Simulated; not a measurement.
# Stress against strain in ScAg

```
CELL_PARAMETERS angstrom
3.41200 0.00000 0.00000
0.00000 3.41200 0.00000
0.00000 0.00000 3.41200
ATOMIC_POSITIONS crystal
Sc 0.50000 0.50000 0.50000
Ag 0.00000 0.00000 0.00000
```

Atom numbers follow the list: Sc1, Ag2.

The cell is COD entry 1509537, as deposited and not checked against the literature; nothing was relaxed.

These are results of DFT, PBEsol, all-electron LAPW, scalar-relativistic, not measurements.

Sampling and basis: a Γ-centred 10×10×10 k mesh, Fermi–Dirac smearing of 0.05 eV, basis error target 0.5 meV/atom, no spin polarisation.

The strain is applied along the Cartesian axes of the cell as listed (the other components stay zero). Fractional coordinates are held (clamped ions).

σ is the change of stress from the unstrained cell, whose pressure is -2.17 GPa (positive in compression); in σ tension is positive, so slopes are stress–strain coefficients at that pressure. In a metal the k mesh adds noise.

Only quantities that a quadratic follows smoothly over the whole series are listed; rougher ones are left out.

```csv
εzz,σzz (GPa),σxx (GPa)
-0.0200,-1.97,-1.59
0.0000,0.00,0.00
0.0100,0.95,0.73
0.0200,1.86,1.41
```

Fit the series and read off the stiffness at zero strain.

Least-squares fits y = p0 + p1 x + p2 x² to the rows give σzz (GPa): p1 = 95.8, p2 = -140; σxx (GPa): p1 = 75, p2 = -230. So C11 = 96 GPa and C12 = 75 GPa, which gives B = (C11 + 2 C12)/3 = 82 GPa.

One run, at εzz = -0.0100, is withheld. Predict its row.

The fits give -0.97, -0.77; the run gave -0.97, -0.77.

Time and hardware: 5 timed runs behind this (inputs of 2 atoms) took 9.9 to 29 s of wall time each (median 29 s), on one thread of Arm Neoverse V1 or Intel Xeon 6975P-C (Granite Rapids). Launch command: `dft run input.yaml --threads 1 --pin off --max-ram 3072MiB --backend cpu --events-out ev --progress --plain --runs-dir out`. The hosts were shared with other jobs. The program was a development build.
